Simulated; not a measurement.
## TiRh: checking dH/dP = V

These are results of DFT r2SCAN, scalar-relativistic, plane waves, PAW, not measurements. (500 eV cutoff, 14×14×12 k-mesh, Gaussian smearing of 0.10 eV, no spin polarisation)

Reference structure (relaxed):

```
Ti Rh
1.0
     2.94897    0.00000    0.00000
     0.00000    2.94897    0.00000
     0.00000    0.00000    3.38419
Ti Rh
1 1
Direct
  0.50000 0.50000 0.50000
  0.00000 0.00000 0.00000
```

Cell and atoms were relaxed at each target pressure within the start's symmetry (P4/mmm), at zero temperature; other phases can be more stable under pressure. H = E + PV with P the target; E is the free energy at the smearing used, whose derivative the pressure is, per atom and counted from zero pressure. The mesh named is that at zero pressure; some other pressures ran on another.

| P (GPa) | V (Å³/atom) | E − E0 (meV) | H − H0 (meV) |
| --- | --- | --- | --- |
| 0 | 14.715 | 0.0 | 0.0 |
| 3 | 14.511 | 1.9 | 273.6 |
| 8 | 14.193 | 12.6 | 721.3 |
| 15 | 13.806 | 40.2 | 1332.8 |
| 30 | 13.125 | 134.6 | 2592.1 |
| 60 | 12.131 | 407.9 | 4950.8 |

Question: Thermodynamics gives dH/dP = V along a relaxed path. Integrate V over P by the trapezoid rule and compare with the computed enthalpies.

Answer: With 1 eV/Å³ = 160.22 GPa, each step adds the mean volume times ΔP / 160.22:
```
P (GPa)  ∫V dP (meV) H − H0 (meV) difference (meV)
      3        273.6         273.6               0.1
      8        721.5         721.3               0.2
     15       1333.2        1332.8               0.4
     30       2593.8        2592.1               1.7
     60       4958.3        4950.8               7.5
```

V(P) curves upward, so the trapezoid rule runs high; integrating a smooth curve through the same points (P as a polynomial of degree 4 in ln V) puts that excess at about 7.3 meV at 60 GPa, against the 7.5 meV found.

Question: At 60 GPa, how much of the enthalpy change is stored energy and how much is the PV term?

Answer: E rises by 408 meV/atom and PV is 60 × 12.131 / 160.22 = 4543 meV/atom, so PV makes 92 % of ΔH. So between rival structures at high pressure a small difference in volume can outweigh the difference in energy: 1 % of this volume is worth 45.4 meV/atom at this pressure.

Question: What bulk modulus do the lowest pressures give?

Answer: From the pressures that the runs reached, -3.06 GPa (14.944 Å³) and 2.95 GPa (14.511 Å³), B = −ΔP/Δln V = 6.01 / 0.0294 = 204 GPa, a mean over that range.

Timing: 7 of the runs behind this (inputs of 2 atoms) took 73 s to 2 min of wall time each (median 86 s), on one thread of Arm Neoverse V1 or Arm Neoverse V2. Of these: r2SCAN cell relaxation, 97 s. Launch command: `dft run input.yaml --threads 1 --pin off --max-ram 2560MiB --backend cpu --events-out ev --progress --plain --runs-dir out`. The hosts were shared with other jobs. The program was a development build.
